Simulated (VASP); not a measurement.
# Compounds in the rock-salt structure: excitons by G0W0 and the Bethe-Salpeter equation

PBE, G0W0 and BSE, VASP 6.6.1. GW step before the BSE: G0W0. Cutoff, mesh and other numerical settings are chosen for each system.

| System | k mesh | First bright excitation (eV) | Direct quasiparticle gap on the mesh (eV) | Direct Kohn-Sham gap on the mesh (eV) |
|---|---|---|---|---|
| CaSe | 4 × 4 × 4 | 3.95 | 4.43 | 2.96 |
| SnSe | 6 × 6 × 6 | 0.53 | 0.61 | 0.58 |
| LiBr | 6 × 6 × 6 | 6.42 | 7.13 | 4.92 |
| KBr | 5 × 5 × 5 | 5.88 | 6.86 | 4.43 |
| RbBr | 4 × 4 × 4 | 5.39 | 6.51 | 4.35 |
| AgBr | 4 × 4 × 4 | 3.21 | 3.63 | 2.58 |
| BaTe | 4 × 4 × 4 | 2.13 | 2.49 | 1.75 |
| PbTe | 6 × 6 × 6 | 1.02 | 1.07 | 0.73 |
| NaI | 4 × 4 × 4 | 4.61 | 5.46 | 3.64 |
| KI | 6 × 6 × 6 | 5.32 | 6.02 | 3.96 |

Limits: Bands, mesh and cutoff of the G0W0 step are small, so absolute energies aren't converged; on so coarse a mesh the pull between electron and hole comes out too strong, so excitations lie too far below the gap; the meshes are coarse for spectra: peaks stand apart that denser ones merge, and ε at zero frequency can come out too high, most of all with small gaps; noted for CaSe, RbBr, AgBr, BaTe, NaI: the pairs hold 4 valence and 4 conduction bands, and what lies beyond is missing from ε; spin-orbit coupling is left out, which matters most with heavy elements; noted for SnSe, KBr, PbTe, KI: the pairs hold 6 valence and 8 conduction bands, and what lies beyond is missing from ε; noted for LiBr: the pairs hold 4 valence and 8 conduction bands, and what lies beyond is missing from ε; with meshes this small the screening of crystals with small gaps comes out far too strong, so their corrections aren't converged.

## Input for KBr

INCAR.step1:
```
PREC = Accurate
ENCUT = 250
ISMEAR = 0
SIGMA = 0.02
EDIFF = 1E-8
LASPH = T
KPAR = 4
LWAVE = T
LCHARG = F
```

INCAR.step2:
```
PREC = Accurate
ENCUT = 250
ISMEAR = 0
SIGMA = 0.02
EDIFF = 1E-7
LASPH = T
KPAR = 4
LWAVE = T
LCHARG = F
ALGO = Exact
NELM = 1
LOPTICS = T
ISTART = 1
NBANDS = 108
NEDOS = 2000
```

INCAR.step3:
```
PREC = Accurate
ENCUT = 250
ISMEAR = 0
SIGMA = 0.02
LASPH = T
KPAR = 4
LWAVE = T
LCHARG = F
ALGO = EVGW0
NELMGW = 1
ISTART = 1
NBANDS = 108
ENCUTGW = 160
NOMEGA = 72
NBANDSGW = 24
PRECFOCK = Fast
```

INCAR.step4:
```
PREC = Accurate
ENCUT = 250
ISMEAR = 0
SIGMA = 0.02
LASPH = T
KPAR = 4
LWAVE = F
LCHARG = F
ALGO = BSE
NBANDS = 108
NBANDSO = 6
NBANDSV = 8
IBSE = 2
NBSEEIG = 4
ENCUTGW = 160
PRECFOCK = Normal
ANTIRES = 0
OMEGAMAX = 25
CSHIFT = 0.15
NOMEGA = 1000
ISTART = 1
```

KPOINTS:
```
Automatic mesh
0
Gamma
  5 5 5
  0 0 0
```

POSCAR:
```
KBr
1.0
    0.0000000000      3.3000000000      3.3000000000
    3.3000000000      0.0000000000      3.3000000000
    3.3000000000      3.3000000000      0.0000000000
Br K
1 1
Direct
    0.5000000000      0.5000000000      0.5000000000
    0.0000000000      0.0000000000      0.0000000000
```

Commands (each step's output is kept before the next begins):
```
cat potpaw_PBE.64/Br_GW/POTCAR potpaw_PBE.64/K_sv_GW/POTCAR > POTCAR
cp INCAR.step1 INCAR
mpirun -np 4 vasp_std > vasp.out
cp INCAR.step2 INCAR
mpirun -np 4 vasp_std > vasp.out
cp INCAR.step3 INCAR
mpirun -np 4 vasp_std > vasp.out
cp INCAR.step4 INCAR
mpirun -np 4 vasp_std > vasp.out
```

Time and hardware: 10 timed runs behind this (inputs of 2 atoms) took 16 s to 16 min of wall time each (median 91 s), on 4 MPI ranks of various AMD EPYC and Intel Xeon processors. The hosts were shared with other jobs, which can slow a run.
